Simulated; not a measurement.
**CuPd: equation of state with LDA**

Crystal: CuPd.

```
CELL_PARAMETERS angstrom
1.35458 0.78207 4.21895
-1.35458 0.78207 4.21895
0.00000 -1.56413 4.21895
ATOMIC_POSITIONS crystal
Pd 0.50000 0.50000 0.50000
Cu 0.00000 0.00000 0.00000
```

The cell comes from a database or a generator and needn't be the stable form of this composition.

| Property | Result |
| --- | --- |
| Program | unnamed code |
| Task | equation of state |
| Functional | LDA |
| Potentials or basis | built-in PAW |
| Cutoff | 420 eV |
| Density cutoff | 1680 eV |
| k mesh | 11 × 11 × 11 |
| Occupations | fermi-dirac, width 0.05 eV |
| Spin | no spin polarisation |

- Equilibrium volume: 12.69 Å³/atom
- Bulk modulus at fixed shape and positions: 208 GPa
- Pressure derivative of the bulk modulus: 5.3

Energy against volume, from the lowest point:
```tsv
volume (Å³/atom)	energy (meV/atom)
12.604	0.00
12.872	1.14
13.140	9.01
13.408	22.78
13.676	41.72
13.945	65.17
14.213	92.55
```

All runs of the series together: 16 s on 2 threads of AMD EPYC 7R13 Processor (Zen 3) (shared host).

Caveat: the cell was scaled at fixed shape and fractional positions, which overstates the stiffness of a crystal with free parameters, most of all of layers and chains.
